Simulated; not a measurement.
Runs of the program on GaP. It takes space group P6_3mc (No. 186, hexagonal). The conventional cell has a = 3.842 Å, b = 3.842 Å, c = 6.333 Å, α = 90.00°, β = 90.00°, γ = 120.00°. Ga (site symmetry 3m) has 4 P at 2.36 to 2.37 Å as nearest neighbours. P (site symmetry 3m) is surrounded by 4 Ga at 2.36 to 2.37 Å. Measurements of this composition are mostly on another form, of space group No. 216.

```tsv
task	level	potentials or basis	spin	cell	cutoff (eV)	points for each segment of the path	gap on the mesh (eV)	pressure (GPa)	V0 of scaled cells (Å³/atom)	B0 (GPa)
equation of state	PBEsol	PseudoDojo PBEsol	off	as given	1088	-	-	-	20.11	84
relaxation of cell and atoms	PBE+D3(BJ)	built-in PAW	off	relaxed	420	-	1.38	0.0	-	-
equation of state	r2SCAN+D4	built-in PAW	off	as given	500	-	-	-	20.02	(c)
equation of state	PBE	built-in PAW polarizable	off	as given	420	-	-	-	(a)	77
equation of state	revPBE+D3(BJ)	built-in PAW	off	as given	420	-	-	-	19.91	86
band structure	BPBE	built-in PAW	off	as given	420	14	(b)	2.4	-	-
band structure	PBEsol	built-in PAW	SOC, no magnetisation	as given	420	14	1.25	-0.6	-	-
```

Alike in all rows: k mesh 8 × 8 × 4; smearing fermi-dirac 0.05 eV.

Question: Estimate the missing entries.

Answer: (a) 20.86; (b) 1.36; (c) 90.

Caveats: the cell was scaled at fixed shape and fractional positions, which overstates the stiffness of a crystal with free parameters, most of all of layers and chains (some runs); the PAW data sets come from PBE, with cores solved anew for the run's functional, which leaves a small shift of forces and pressure (some runs); the plane-wave basis is chosen anew once the cell has moved, so the energies of steps on either side of that aren't comparable (some runs); the PAW data sets were made with another functional, which shifts forces and pressure a little (some runs); the potentials were made for another functional, which shifts forces and pressure (some runs).

A k mesh can miss the band edges, and rows without SOC leave out spin-orbit coupling on Ga.

Wall times with 4 atoms in the input: PBE+D3(BJ) cell relaxation, 3.8 s; BPBE band structure, 6 s; PBE equation of state, 9 s; revPBE+D3(BJ) equation of state, 9.3 s; PBEsol band structure with spin-orbit coupling, 19 s; r2SCAN+D4 equation of state, 20 s; PBEsol equation of state, 23 s. They ran on 2 threads of AMD EPYC 9R45 (Zen 5). This isn't a like-for-like benchmark. The hosts were shared, so the times are rough. The program was a development build.
